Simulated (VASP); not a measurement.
The system is Ti2Ga3.

```
Ga Ti
1.0
     6.28400    0.00000    0.00000
     0.00000    6.28400    0.00000
     0.00000    0.00000    4.01000
Ga Ti
6 4
Direct
  0.39100 0.81400 0.00000
  0.81400 0.60900 0.00000
  0.60900 0.18600 0.00000
  0.18600 0.39100 0.00000
  0.50000 0.50000 0.50000
  0.00000 0.00000 0.00000
  0.12500 0.69100 0.50000
  0.69100 0.87500 0.50000
  0.87500 0.30900 0.50000
  0.30900 0.12500 0.50000
```

```yaml
Program: VASP 6.6.1
Task: single point
Functional: PBE
Potentials_or_basis: VASP PAW PBE potentials, release 64 (Ga_d, Ti_sv)
Cutoff: 520 eV
k_mesh: 4 × 4 × 7
Occupations: fermi-dirac, width 0.05 eV
Spin: no spin polarisation
```

On this cell: pressure 0.5 GPa; largest force 0.261 eV/Å; band gap on the k mesh none (metal or under the smearing width).

The same run follows on a disturbed copy (atoms moved at random, drawn with an rms of 0.05 Å):

```
CELL_PARAMETERS angstrom
6.28400 0.00000 0.00000
0.00000 6.28400 0.00000
0.00000 0.00000 4.01000
ATOMIC_POSITIONS crystal
Ga 0.39649 0.80445 0.99368
Ga 0.80885 0.61476 0.99448
Ga 0.61085 0.19493 0.99731
Ga 0.18959 0.38932 0.00538
Ga 0.49994 0.51012 0.49312
Ga 0.99740 0.99622 0.99356
Ti 0.12891 0.69091 0.50391
Ti 0.69258 0.86952 0.49906
Ti 0.87684 0.30436 0.50234
Ti 0.30596 0.12385 0.50421
```

Question: What does the disturbed cell give?

Answer: The energy (extrapolated to zero smearing) moves by +11.9 meV/atom; pressure 0.6 GPa; largest force 0.865 eV/Å; band gap on the k mesh none (metal or under the smearing width).

Forces on the atoms (eV/Å):
```
Ga  -0.053  0.581  0.230
Ga   0.494 -0.593  0.173
Ga  -0.326 -0.443  0.114
Ga  -0.293  0.170 -0.092
Ga   0.091 -0.858  0.066
Ga   0.174  0.102  0.195
Ti  -0.343  0.176 -0.240
Ti   0.245  0.696 -0.122
Ti  -0.106  0.108 -0.158
Ti   0.116  0.061 -0.167
```

Stress tensor (GPa, compression positive):
```
 0.74  0.18  0.03
 0.18  0.70 -0.01
 0.03 -0.01  0.43
```

Of two timed runs behind this (PBE single point; inputs of 10 atoms), the shorter took 4.5 min of wall time and the longer 11 min, on one MPI rank of AMD EPYC 9R45 (Zen 5). Launch command: `mpirun -np 1 vasp_std > vasp.out`. The hosts were shared with other jobs, which can slow a run.
